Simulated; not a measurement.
# SbIrS: a short molecular-dynamics run

Aim: set SbIrS (a database structure, 12 atoms, not relaxed) in motion for 60 steps of 3 fs under a Nosé-Hoover thermostat at 100 K, and see how temperature, energy and positions respond.

Method: DFT LDA, plane waves, PAW, scalar-relativistic, no spin polarisation.

### Step 1. The structure to begin with

The cell holds 12 atoms (Ir4S4Sb4): a = 5.974 Å, b = 5.974 Å, c = 5.974 Å, α = 90.00°, β = 90.00°, γ = 90.00°.

Structure file:

```xyz
12
Lattice="5.9742 0.0000 0.0000 0.0000 5.9742 0.0000 0.0000 0.0000 5.9742" Properties=species:S:1:pos:R:3 pbc="T T T"
Ir    5.9342    1.5605    0.0131
Ir    0.0400    4.4138    3.0003
Ir    3.0271    1.5605    3.0003
Ir    2.9471    4.4138    0.0131
Sb    2.2559    3.7494    2.2559
Sb    3.7184    2.2248    5.2430
Sb    0.7312    3.7494    5.2430
Sb    5.2430    2.2248    2.2559
S     3.7184    5.2119    3.7184
S     2.2559    0.7623    0.7312
S     5.2430    5.2119    0.7312
S     0.7312    0.7623    3.7184
```

### Step 2. Dynamics

input.yaml

```yaml
crystal:
  lattice:
    - [5.974217, 0.0, 0.0]
    - [0.0, 5.974217, 0.0]
    - [0.0, 0.0, 5.974217]
  atoms:
    - { symbol: Ir, position: [0.9933, 0.2612, 0.0022] }
    - { symbol: Ir, position: [0.0067, 0.7388, 0.5022] }
    - { symbol: Ir, position: [0.5067, 0.2612, 0.5022] }
    - { symbol: Ir, position: [0.4933, 0.7388, 0.0022] }
    - { symbol: Sb, position: [0.3776, 0.6276, 0.3776] }
    - { symbol: Sb, position: [0.6224, 0.3724, 0.8776] }
    - { symbol: Sb, position: [0.1224, 0.6276, 0.8776] }
    - { symbol: Sb, position: [0.8776, 0.3724, 0.3776] }
    - { symbol: S, position: [0.6224, 0.8724, 0.6224] }
    - { symbol: S, position: [0.3776, 0.1276, 0.1224] }
    - { symbol: S, position: [0.8776, 0.8724, 0.1224] }
    - { symbol: S, position: [0.1224, 0.1276, 0.6224] }
kpoints:
  mp_grid: { grid: [3, 3, 3] }
magnetization:
  spin_polarized: false
scf:
  occupations: { method: cold, width: 0.15 }
hamiltonian:
  pseudopotentials: { kind: paw }
  xc: lda
basis:
  ecutwfc: 420
md:
  timestep: 3.0
  n_steps: 60
  ensemble: nvt_nose_hoover
  temperature: 100.0
  initial_velocities: maxwell_boltzmann
  seed: 532918
```

Started as:

```sh
$ dft run input.yaml --threads 2 --pin off --max-ram 2560MiB --backend cpu --events-out ev --progress --plain --runs-dir out
```

What it wrote, shortened:

```text
Warning: md: disabling space-group detection — thermal motion breaks the input geometry's symmetry, so no spatial operation reduces the k-mesh or symmetrises the density; time reversal is kept, so that k and −k are solved as one point where they differ and the mesh holds both, and exact [...]
Warning: RAYON_NUM_THREADS=2 ignored (pool sized by the plan → 2); use --threads N
[...]
Pseudopotentials: kind: paw
Pseudopotential: Ir, paw, valence charge 17, recommended cutoff 420 eV (normal), Ir.paw
Pseudopotential: Sb, paw, valence charge 15, recommended cutoff 420 eV (normal), Sb.paw
Pseudopotential: S, paw, valence charge 6, recommended cutoff 420 eV (normal), S.paw
Functional definition: SPW92
[...]
Crystal: 12 atoms, lattice volume = 213.227 Å³
Basis set: ecut = 420 eV, 4139 PW (Γ)
Bands: 92, of which v1, the nominal top of the filled ones, is band 76 counted from 1 (75 counted from 0)
Symmetry: 1 space group operations
k-points: 14 of 27 (time reversal used)
[...]
SCF iter   1: F=—  HF=-75479.575852 eV  |F-HF|=—  |Δ(HF+E_count)|=         —  Δρ=7.66e-3  dr2=7.47e-2  ethr=1.77e-3  ⟨swp⟩=7.0  Hψ=5046  notcnv=0  defer=1
[...]
md step     0: t =     0.00 fs  T =   100.0 K  F+E_penalty+E_count = -75479.55472243 eV  E_kin = 0.142186 eV  conserved = -75479.41253643 eV  (9 SCF iters)
[...]
md step     1: t =     3.00 fs  T =   132.3 K  F+E_penalty+E_count = -75479.60079838 eV  E_kin = 0.188110 eV  conserved = -75479.41267452 eV  (8 SCF iters)
[...]
md step     2: t =     6.00 fs  T =   188.8 K  F+E_penalty+E_count = -75479.68150360 eV  E_kin = 0.268431 eV  conserved = -75479.41288620 eV  (8 SCF iters)
[... from here on, the SCF cycles and remarks between the steps are left out ...]
```

### Step 3. More of the same log

The log, continued, shortened:

```text
md step     3: t =     9.00 fs  T =   266.7 K  F+E_penalty+E_count = -75479.79339021 eV  E_kin = 0.379246 eV  conserved = -75479.41316125 eV  (8 SCF iters)
[...]
md step    17: t =    51.00 fs  T =   812.3 K  F+E_penalty+E_count = -75481.50547560 eV  E_kin = 1.155005 eV  conserved = -75479.41723656 eV  (5 SCF iters)
[...]
md step    31: t =    93.00 fs  T =    71.7 K  F+E_penalty+E_count = -75480.89386963 eV  E_kin = 0.101891 eV  conserved = -75479.41581568 eV  (5 SCF iters)
[...]
md step    45: t =   135.00 fs  T =   356.5 K  F+E_penalty+E_count = -75481.46367903 eV  E_kin = 0.506951 eV  conserved = -75479.41707968 eV  (5 SCF iters)
[...]
md step    59: t =   177.00 fs  T =    77.5 K  F+E_penalty+E_count = -75481.34633240 eV  E_kin = 0.110233 eV  conserved = -75479.41683867 eV  (5 SCF iters)
[...]
Step filling:    the computed levels leave a gap of 0.8423 eV = 7.6 smearing widths at the electron count; against every level under it full and every level over it empty, smearing changes F+E_penalty+E_count by -3.74e-8 meV and its σ→0 estimate by -1.89e-6 meV
[...]
--- Forces (eV/Å), atoms counted from 1 ---
  atom   1  Ir     0.19535665    -1.29035879    -0.32427482
  atom   2  Ir    -0.02597270     1.41970622    -0.37508688
  atom   3  Ir    -0.42358837    -1.17606859    -0.46883162
  atom   4  Ir     0.19628927     1.38101518    -0.28789542
  atom   5  Sb     0.61898022    -0.04601936     0.40270091
  atom   6  Sb    -0.36119755    -0.19865674     0.41366875
  atom   7  Sb    -0.58244593     0.26008562     0.21709901
  atom   8  Sb     0.52423345    -0.26805799     0.31153267
[...]
--- MD trajectory: 60 steps, t = 0.0 → 180.0 fs ---
  final state: T = 60.2 K   F+E_penalty+E_count = -75481.32609369 eV   E_kin = 0.085564 eV
  conserved energy: peak-to-peak 4.753e-3 eV (3.961e-4 eV/atom) over 180.0 fs
```

Run time: 13 min. Hardware: 2 threads of Intel Xeon Platinum 8259CL at 2.50GHz (Skylake/Cascade Lake), shared host; peak memory 0.88 GiB.

### Step 4. The trajectory

The trajectory, every 4 steps (energies from step 0); msd is the mean square displacement from the start, the centre of mass held:

```csv
time (fs),T (K),potential energy change (meV/atom),conserved energy change (meV/atom),msd Ir (Å²),msd Sb (Å²),msd S (Å²)
0.0,100,0.0,0.00,0.000,0.000,0.000
12.0,362,-31.4,-0.08,0.001,0.000,0.001
24.0,796,-89.7,-0.21,0.006,0.001,0.002
36.0,985,-140.9,-0.33,0.020,0.003,0.001
48.0,867,-162.2,-0.39,0.043,0.005,0.000
60.0,603,-154.2,-0.37,0.070,0.007,0.001
72.0,306,-132.5,-0.30,0.096,0.009,0.002
84.0,118,-115.5,-0.27,0.113,0.010,0.002
96.0,72,-112.0,-0.28,0.120,0.009,0.002
108.0,131,-120.7,-0.29,0.116,0.008,0.002
120.0,247,-137.7,-0.32,0.102,0.006,0.002
132.0,345,-155.6,-0.37,0.084,0.005,0.002
144.0,349,-165.2,-0.40,0.066,0.004,0.002
156.0,261,-163.6,-0.39,0.050,0.004,0.002
168.0,147,-155.6,-0.37,0.039,0.004,0.003
180.0,60,-147.6,-0.36,0.032,0.003,0.003
```

time (fs), T (K) and a bar:
```
      0.0        100 #
      9.0        267 #######
     15.0        470 #############
     24.0        796 ########################
     30.0        940 #############################
     39.0        975 ##############################
     48.0        867 ##########################
     54.0        749 #######################
     63.0        525 ###############
     69.0        374 ##########
     78.0        193 ####
     87.0         94 #
     93.0         72 
    102.0         91 #
    111.0        157 ###
    117.0        216 #####
    126.0        304 ########
    132.0        345 #########
    141.0        358 ##########
    150.0        313 ########
    156.0        261 #######
    165.0        175 ####
    171.0        121 ##
    180.0         60
```

Pair distribution over the second half of the run:

```csv
r (Å),g Ir–Sb,g Ir–S
0.68,0.00,0.00
0.84,0.00,0.00
1.00,0.00,0.00
1.16,0.00,0.00
1.32,0.00,0.00
1.48,0.00,0.00
1.64,0.00,0.00
1.80,0.00,0.00
1.96,0.00,0.00
2.12,0.00,0.00
2.28,0.00,5.60
2.44,1.50,8.48
2.60,8.47,0.00
2.76,1.76,0.00
2.92,0.00,0.00
```

First peaks of g(r) (not always the tallest), and, where a minimum follows, the mean number of second-named atoms round a first-named one up to the next minimum:

```csv
pair,peak (Å),height,minimum (Å),neighbours
Ir–Sb,2.60,8.5,-,-
Ir–S,2.36,11.3,2.60,3.0
```

### Step 5. Positions and forces

Positions (Å) and forces (eV/Å):

```xyz
12
Lattice="5.974 0.000 0.000 0.000 5.974 0.000 0.000 0.000 5.974" Properties=species:S:1:pos:R:3:forces:R:3 pbc="T T T" time_fs=24.0 T=796 dE=-1.0764
Ir    5.978    1.500    0.005    0.722   -2.679   -0.692
Ir    0.031    4.489    2.982   -1.728    2.518   -0.167
Ir    2.980    1.490    3.006   -1.094   -2.416   -0.914
Ir    2.977    4.469    0.033    1.349    2.696   -1.016
Sb    2.271    3.760    2.256    0.497    0.130    0.927
Sb    3.675    2.222    5.234    0.190   -0.815    0.993
Sb    0.704    3.755    5.255   -0.051    0.585    0.199
Sb    5.276    2.224    2.259   -0.303   -0.488    0.403
S     3.721    5.180    3.752    0.006    0.351   -0.344
S     2.228    0.730    0.731    0.335    0.304   -0.027
S     5.262    5.203    0.706   -0.242    0.241    0.307
S     0.714    0.795    3.685    0.320   -0.427    0.331
12
Lattice="5.974 0.000 0.000 0.000 5.974 0.000 0.000 0.000 5.974" Properties=species:S:1:pos:R:3:forces:R:3 pbc="T T T" time_fs=45.0 T=914 dE=-1.9196
Ir    6.029    1.397   -0.014   -0.118   -0.406   -0.231
Ir   -0.012    4.598    2.964   -0.767    0.157    0.189
Ir    2.920    1.385    2.993    0.088   -0.248   -0.463
Ir    3.029    4.567    0.029    0.357    0.518   -0.709
Sb    2.299    3.775    2.284   -0.140   -0.017    0.375
Sb    3.647    2.195    5.258    0.643   -0.288    0.476
Sb    0.680    3.779    5.271    0.385    0.189    0.013
Sb    5.295    2.207    2.275   -0.530   -0.184    0.104
S     3.724    5.196    3.739   -0.075    0.351   -0.175
S     2.243    0.738    0.729    0.217    0.017    0.090
S     5.250    5.222    0.720    0.039    0.187    0.142
S     0.733    0.773    3.696   -0.100   -0.274    0.189
12
Lattice="5.974 0.000 0.000 0.000 5.974 0.000 0.000 0.000 5.974" Properties=species:S:1:pos:R:3:forces:R:3 pbc="T T T" time_fs=66.0 T=448 dE=-1.7255
Ir    6.066    1.310   -0.033   -0.419    1.346    0.345
Ir   -0.061    4.687    2.954   -0.055   -1.627    0.443
Ir    2.875    1.299    2.974    0.773    1.508    0.114
Ir    3.076    4.653    0.011   -0.309   -1.098   -0.218
Sb    2.317    3.785    2.317   -0.541   -0.023   -0.306
Sb    3.644    2.165    5.290    0.813    0.323   -0.238
Sb    0.673    3.803    5.284    0.519   -0.094   -0.078
Sb    5.294    2.188    2.290   -0.387    0.016   -0.092
S     3.719    5.243    3.712   -0.039   -0.197    0.263
S     2.276    0.745    0.737   -0.238   -0.259    0.090
S     5.246    5.254    0.744    0.241   -0.205   -0.195
S     0.738    0.730    3.724   -0.357    0.310   -0.129
12
Lattice="5.974 0.000 0.000 0.000 5.974 0.000 0.000 0.000 5.974" Properties=species:S:1:pos:R:3:forces:R:3 pbc="T T T" time_fs=90.0 T=79 dE=-1.3444
Ir    6.090    1.264   -0.042   -0.560    2.201    0.664
Ir   -0.106    4.727    2.956    0.461   -2.380    0.477
Ir    2.853    1.257    2.961    0.793    2.250    0.570
Ir    3.112    4.704   -0.009   -0.622   -2.097    0.253
Sb    2.312    3.794    2.335   -0.607   -0.079   -0.607
Sb    3.671    2.150    5.311    0.469    0.447   -0.516
Sb    0.687    3.821    5.293    0.578   -0.370   -0.279
Sb    5.277    2.173    2.300   -0.384    0.265   -0.312
S     3.708    5.257    3.722   -0.049   -0.365    0.192
S     2.277    0.723    0.752   -0.123    0.098   -0.154
S     5.270    5.254    0.743   -0.046   -0.280   -0.091
S     0.700    0.731    3.732    0.091    0.310   -0.198
12
Lattice="5.974 0.000 0.000 0.000 5.974 0.000 0.000 0.000 5.974" Properties=species:S:1:pos:R:3:forces:R:3 pbc="T T T" time_fs=114.0 T=185 dE=-1.5421
Ir    6.095    1.281   -0.033   -0.571    1.771    0.503
Ir   -0.131    4.701    2.969    0.767   -1.808    0.303
Ir    2.855    1.280    2.963    0.622    1.646    0.575
Ir    3.125    4.693   -0.019   -0.767   -2.004    0.568
Sb    2.284    3.798    2.326   -0.421   -0.122   -0.512
Sb    3.712    2.155    5.307   -0.028    0.260   -0.467
Sb    0.721    3.820    5.288    0.350   -0.459   -0.353
Sb    5.248    2.170    2.296   -0.309    0.355   -0.370
S     3.692    5.222    3.752   -0.036    0.205   -0.361
S     2.263    0.719    0.745    0.289    0.298   -0.104
S     5.284    5.219    0.730   -0.141    0.186    0.149
S     0.680    0.771    3.713    0.246   -0.329    0.071
12
Lattice="5.974 0.000 0.000 0.000 5.974 0.000 0.000 0.000 5.974" Properties=species:S:1:pos:R:3:forces:R:3 pbc="T T T" time_fs=135.0 T=357 dE=-1.9090
Ir    6.086    1.333   -0.015   -0.243    0.797    0.160
Ir   -0.134    4.641    2.986    0.706   -0.763   -0.019
Ir    2.870    1.333    2.978    0.358    0.732    0.194
Ir    3.118    4.642   -0.015   -0.620   -0.907    0.370
Sb    2.248    3.797    2.301   -0.106   -0.108   -0.269
Sb    3.744    2.169    5.288   -0.247    0.228   -0.340
Sb    0.759    3.805    5.273   -0.192   -0.274   -0.089
Sb    5.215    2.180    2.281    0.160    0.176   -0.074
S     3.675    5.214    3.737    0.075    0.196   -0.192
S     2.283    0.749    0.726    0.129   -0.024    0.087
S     5.280    5.210    0.735    0.066    0.184    0.006
S     0.692    0.769    3.704   -0.087   -0.237    0.165
12
Lattice="5.974 0.000 0.000 0.000 5.974 0.000 0.000 0.000 5.974" Properties=species:S:1:pos:R:3:forces:R:3 pbc="T T T" time_fs=156.0 T=261 dE=-1.9627
Ir    6.075    1.392    0.004    0.124   -0.319   -0.128
Ir   -0.123    4.576    3.000    0.402    0.430   -0.302
Ir    2.889    1.392    2.993   -0.055   -0.282   -0.237
Ir    3.101    4.581   -0.005   -0.178    0.454   -0.040
Sb    2.215    3.792    2.273    0.293   -0.092    0.072
Sb    3.763    2.187    5.262   -0.325    0.143   -0.034
Sb    0.785    3.783    5.258   -0.598   -0.028    0.157
Sb    5.194    2.193    2.266    0.557   -0.057    0.218
S     3.669    5.228    3.704    0.060   -0.127    0.206
S     2.313    0.773    0.720   -0.201   -0.219    0.151
S     5.283    5.222    0.739    0.084   -0.089   -0.115
S     0.694    0.742    3.715   -0.163    0.186    0.051
12
Lattice="5.974 0.000 0.000 0.000 5.974 0.000 0.000 0.000 5.974" Properties=species:S:1:pos:R:3:forces:R:3 pbc="T T T" time_fs=180.0 T=60 dE=-1.7714
Ir    6.067    1.437    0.017    0.195   -1.290   -0.324
Ir   -0.104    4.528    3.005   -0.026    1.420   -0.375
Ir    2.905    1.438    3.002   -0.424   -1.176   -0.469
Ir    3.081    4.537    0.003    0.196    1.381   -0.288
Sb    2.197    3.785    2.250    0.619   -0.046    0.403
Sb    3.767    2.208    5.238   -0.361   -0.199    0.414
Sb    0.786    3.763    5.250   -0.582    0.260    0.217
Sb    5.194    2.203    2.260    0.524   -0.268    0.312
S     3.671    5.224    3.701   -0.011   -0.146    0.194
S     2.316    0.768    0.733   -0.149   -0.028   -0.008
S     5.294    5.221    0.730   -0.089   -0.130    0.008
S     0.678    0.741    3.730    0.108    0.222   -0.083
```

### Step 6. Outcome

| quantity | value |
| --- | --- |
| length | 60 steps of 3 fs |
| temperature, first and last step | 100 and 60 K |
| temperature, second half | mean 207 K, from 60 to 361 K |
| potential energy, second half | -144 meV/atom from the start |
| largest change of the conserved energy | 0.40 meV/atom |
| mean square displacement, second half | Ir 0.079, Sb 0.006, S 0.002 Å² |

Against a set 100 K the second half averages 207 K with a spread of 105 K (in equilibrium 12 atoms would scatter by about 25 K, over a far longer run); the potential energy of that half lies 144 meV/atom under the start, so the atoms have moved to lower-lying arrangements, and the energy set free heats the cell. The conserved energy strays from its start by at most 0.40 meV/atom, 0.9 % of the mean kinetic energy, so a step of 3 fs is short enough over this time. No atom gets farther than 0.35 Å from its start, with the drift of the whole removed, against a typical distance of 2.4 Å between sites at the start. 180 fs on 12 atoms is far too short and small for converged averages.
